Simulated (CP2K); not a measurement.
Runs of CP2K 2026.2 on Rh. It takes space group Fm-3m (No. 225, cubic). Conventional cell: a = 3.796 Å, b = 3.796 Å, c = 3.796 Å, α = 90.00°, β = 90.00°, γ = 90.00°. Rh (site symmetry m-3m) has 12 Rh at 2.68 Å as nearest neighbours. 

| level | cutoff of the non-local correlation (Ry) | gap on the mesh (eV) | pressure (GPa) |
| --- | --- | --- | --- |
| PBEsol | - | none | -1.2 |
| LDA | - | none | -7.0 |
| vdW-DF2 | 300 | none | 33.1 |
| PW91 | - | none | 10.4 |
| AM05 | - | none | (a) |
| M06-L | - | none | (b) |
| PBE | - | none | 9.7 |

Alike in all rows: task band structure; potentials or basis POTENTIAL_UZH Rh GTH-PBE-q17; TZVP-MOLOPT-PBE-GTH basis; no spin polarisation; cell as given; k mesh 12 × 12 × 12; smearing fermi-dirac 0.05 eV.

Task: Fill in the values left out.

Result: (a) -3.1; (b) 5.3.

Caveats: the basis of atomic orbitals isn't converged, which shifts pressures, moduli and gaps; the potentials were made for another functional, which shifts forces and pressure (some runs); the pressure on the cell as given is tens of GPa (some runs).

A k mesh can miss the band edges, and the runs leave out spin-orbit coupling on Rh.

A gap of «none» marks a metal or a gap under the smearing width.

Wall-clock times: PW91 band structure, 2.3 min; PBEsol band structure, 2.3 min; PBE band structure, 2.3 min; LDA band structure, 2.3 min; AM05 band structure, 2.3 min; vdW-DF2 band structure, 2.5 min; M06-L band structure, 4.9 min. They ran on one thread of Arm Neoverse V2. The times give a sense of scale, and aren't a controlled comparison. The hosts were shared, so the times are rough.
